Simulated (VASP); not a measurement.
# Na₂S: molecular dynamics at constant energy

Na₂S, Fm-3m (no. 225), 12 atoms in the cell. PBE, molecular dynamics; PAW potentials S, Na (PBE set).

Ensemble: NVE; Starting temperature (K): 1600.

## Input

INCAR:
```
GGA = PE
PREC = Normal
ENCUT = 260
EDIFF = 1E-6
NELMIN = 4
NELM = 60
ALGO = Normal
LREAL = Auto
LASPH = True
ISMEAR = 0
SIGMA = 0.05
ISYM = 0
LWAVE = False
LCHARG = False
IBRION = 0
NSW = 60
POTIM = 2.0
TEBEG = 1600
ISIF = 2
RANDOM_SEED = 106011 0 0
MDALGO = 1
ANDERSEN_PROB = 0.0
KPAR = 2
```

KPOINTS:
```
k-points
0
Monkhorst-Pack
  2 2 2
```

POSCAR:
```
Na2S
1.0
    6.5470000000      0.0000000000      0.0000000000
    0.0000000000      6.5470000000      0.0000000000
    0.0000000000      0.0000000000      6.5470000000
S Na
4 8
Direct
    0.0000000000      0.0000000000      0.0000000000
    0.0000000000      0.5000000000      0.5000000000
    0.5000000000      0.0000000000      0.5000000000
    0.5000000000      0.5000000000      0.0000000000
    0.2500000000      0.2500000000      0.7500000000
    0.2500000000      0.7500000000      0.7500000000
    0.2500000000      0.7500000000      0.2500000000
    0.2500000000      0.2500000000      0.2500000000
    0.7500000000      0.2500000000      0.2500000000
    0.7500000000      0.7500000000      0.2500000000
    0.7500000000      0.7500000000      0.7500000000
    0.7500000000      0.2500000000      0.7500000000
```

Commands:
```
cat potpaw_PBE.64/S/POTCAR potpaw_PBE.64/Na/POTCAR > POTCAR
mpirun -np 2 vasp_std > vasp.out
```

## Result

- Rise of the mean potential energy above the start (meV/atom): 102.5
- Mean temperature (K): 735
- Standard error of the mean temperature (K): 152.7
- Electronic steps per ionic step after the first: 4.1

Course of the run:

| Time (fs) | Temperature (K) | Potential energy less the first (meV/atom) |
|---|---|---|
| 2 | 1600 | 0.0 |
| 12 | 1430 | 20.2 |
| 20 | 1111 | 58.0 |
| 30 | 681 | 109.0 |
| 38 | 482 | 132.6 |
| 48 | 480 | 132.8 |
| 56 | 573 | 121.7 |
| 66 | 667 | 110.6 |
| 74 | 687 | 108.3 |
| 84 | 635 | 114.4 |
| 92 | 540 | 125.7 |
| 102 | 452 | 136.1 |
| 110 | 522 | 127.8 |
| 120 | 727 | 103.5 |

The mean temperature lies below the starting 1600 K, since the atoms start on their sites and part of their kinetic energy turns into potential energy.

REPORT:
```
MDALGO =   1
         ANDERSEN_PROB =  0.00000000
               SCALING =       0
                 CNEXP =     9.000   14.000
           RANDOM_SEED =            106011                0                0

   original number of atomic DOF:         33
   number of independent constraints:      0
   number of active DOF:                  33

========================================
         MD step No.       1
========================================

  Atomic velocities initialized by STEP_tb

  >Energies
                    E_tot             E_pot             E_kin               EPS                ES
   e_b>   -0.37836026E+02   -0.40111015E+02    0.22749895E+01    0.00000000E+00    0.00000000E+00

  >Temperature
               T_sim     T_inst
   tmprt>   1600.000   1600.000

  >Thermostat, num. of collisions:                0

           RANDOM_SEED =            106011              144                0

[... steps left out ...]

========================================
         MD step No.      60
========================================

  >Energies
                    E_tot             E_pot             E_kin               EPS                ES
   e_b>   -0.37835741E+02   -0.38869086E+02    0.10333449E+01    0.00000000E+00    0.00000000E+00

  >Temperature
               T_sim     T_inst
   tmprt>   1600.000    726.751

  >Thermostat, num. of collisions:                0

           RANDOM_SEED =            106011             4392                0
```

OSZICAR:
```
N       E                     dE             d eps       ncg     rms          rms(c)
DAV:   1     0.114781095777E+03    0.11478E+03   -0.68864E+03   184   0.593E+02
DAV:   2    -0.238418339672E+02   -0.13862E+03   -0.12990E+03   252   0.149E+02
DAV:   3    -0.427564709981E+02   -0.18915E+02   -0.18760E+02   240   0.584E+01
DAV:   4    -0.434747787585E+02   -0.71831E+00   -0.71746E+00   240   0.147E+01
DAV:   5    -0.435034075935E+02   -0.28629E-01   -0.28626E-01   240   0.269E+00    0.804E+00
DAV:   6    -0.402957372296E+02    0.32077E+01   -0.71410E+00   184   0.950E+00    0.617E+00
DAV:   7    -0.400741360845E+02    0.22160E+00   -0.10030E+00   276   0.364E+00    0.443E+00
DAV:   8    -0.401115096096E+02   -0.37374E-01   -0.11776E-01   184   0.220E+00    0.229E+00
DAV:   9    -0.401062684210E+02    0.52412E-02   -0.33993E-03   240   0.354E-01    0.148E+00
DAV:  10    -0.401107199828E+02   -0.44516E-02   -0.25850E-02   184   0.579E-01    0.189E-01
DAV:  11    -0.401112574114E+02   -0.53743E-03   -0.96561E-04   184   0.151E-01    0.461E-01
DAV:  12    -0.401110271678E+02    0.23024E-03   -0.76071E-04   212   0.102E-01    0.140E-01
[... left out ...]
     58 T=   646. E= -.37835432E+02 F= -.38753456E+02 E0= -.38753456E+02  EK= 0.91802E+00 SP= 0.00E+00 SK= 0.00E+00
     59 T=   688. E= -.37835625E+02 F= -.38813838E+02 E0= -.38813838E+02  EK= 0.97821E+00 SP= 0.00E+00 SK= 0.00E+00
[... last step whole ...]
       N       E                     dE             d eps       ncg     rms          rms(c)
DAV:   1    -0.388690759497E+02   -0.55238E-01   -0.25705E-05   296   0.121E+00    0.123E-02
DAV:   2    -0.388690860957E+02   -0.10146E-04   -0.10094E-04   184   0.561E-02    0.101E-02
DAV:   3    -0.388690858961E+02    0.19957E-06   -0.15861E-06   170   0.900E-03    0.730E-03
DAV:   4    -0.388690856940E+02    0.20209E-06   -0.41072E-07    92   0.430E-03
     60 T=   727. E= -.37835741E+02 F= -.38869086E+02 E0= -.38869086E+02  EK= 0.10333E+01 SP= 0.00E+00 SK= 0.00E+00
```

Limits: 120 fs of 12 atoms are too short for converged averages.

VASP 6.6.1 took 114 s on 2 cores (AMD EPYC 7R13 (Zen 3)), a shared host.
